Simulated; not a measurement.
## ZnPt₃ under pressure

Computed with DFT PBEsol, scalar-relativistic, plane waves, PAW. Cutoff 420 eV, 12×12×12 k-points (Γ-centred), Fermi-Dirac smearing of 0.15 eV. No spin polarisation. Phonons by linear response, acoustic sum rule imposed.

The cell, relaxed at this level:
```yaml
crystal:
  lattice:
    - [3.87727, 0.00000, 0.00000]
    - [0.00000, 3.87727, 0.00000]
    - [0.00000, 0.00000, 3.87727]
  atoms:
    - { symbol: Zn, position: [0.00000, 0.00000, 0.00000] }
    - { symbol: Pt, position: [0.00000, 0.50000, 0.50000] }
    - { symbol: Pt, position: [0.50000, 0.00000, 0.50000] }
    - { symbol: Pt, position: [0.50000, 0.50000, 0.00000] }
```

In a metal, frequencies and elastic constants depend on the k mesh and the smearing, soft modes and shear constants most. Spin–orbit coupling is left out, which matters for heavy elements.

Problem. The cell is relaxed again at 15 GPa. How do volume, gap and optical modes at Γ (cm⁻¹, counted from the lowest optical one; a degenerate one stands once) change?

Solution.
```csv
,0 GPa,15 GPa
V/V0,1.000,0.948
gap (eV),0.00,0.00
mode 1,110,126
mode 4,136,158
mode 7,197,225
```

Timing: of two timed runs behind this (PBEsol phonon), the shorter took 6.6 min of wall time and the longer 14 min, on one thread of Arm Neoverse N1 or Arm Neoverse V1. Launch command: `dft run input.yaml --threads 1 --pin off --max-ram 3072MiB --backend cpu --events-out ev --progress --plain --runs-dir out`. The hosts were shared with other jobs. The program was a development build.
